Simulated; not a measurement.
CSO:

```
S O C
1.0
     3.29399    1.90179    2.02352
    -3.29399    1.90179    2.02352
     0.00000   -3.80357    2.02352
S O C
1 1 1
Cartesian
  0.0000 0.0000 3.2842
  0.0000 0.0000 6.0189
  0.0000 0.0000 4.8425
```

The cell comes from a database or a generator and needn't be the stable form of this composition.

Base run:

| Property | Result |
| --- | --- |
| Program | unnamed code |
| Functional | LDA |
| Potentials or basis | built-in PAW |
| Cutoff | 420 eV |
| Density cutoff | 1680 eV |
| k mesh | 4 × 4 × 4 |
| Occupations | fermi-dirac, width 0.05 eV |
| Spin | no spin polarisation |

Its results: band gap on the k mesh 4.86 eV, indirect (least direct gap 4.99 eV); largest force 1.436 eV/Å.

The run is repeated on the same cell with these changes: functional from LDA to r2SCAN0; cutoff from 420 eV to 500 eV; density cutoff from 1680 eV to 2000 eV. What comes out?

Band gap on the k mesh 7.31 eV, indirect (least direct gap 7.46 eV); largest force 2.889 eV/Å.

r2SCAN0 gives the wider gap, since exact exchange removes part of the self-interaction.

Caveats: the PAW data sets come from PBE, with cores solved anew for the run's functional, which leaves a small shift of forces and pressure; forces of over 1 eV/Å show positions far from the minimum, so gaps and moduli don't describe the material at rest; the density of states is complete only up to the lowest level of the last band computed.

A k mesh can miss the band edges.

Not every run made on this cell is shown here.

Cost: of two timed runs behind this (inputs of 3 atoms), the shorter took 2.3 s of wall time and the longer 27 s, on 2 threads of Arm Neoverse V1. Launch command: `dft run input.yaml --threads 2 --pin off --max-ram 5632MiB --backend cpu --events-out ev --progress --plain --runs-dir out`. The hosts were shared, so the times are rough. The program was a development build.
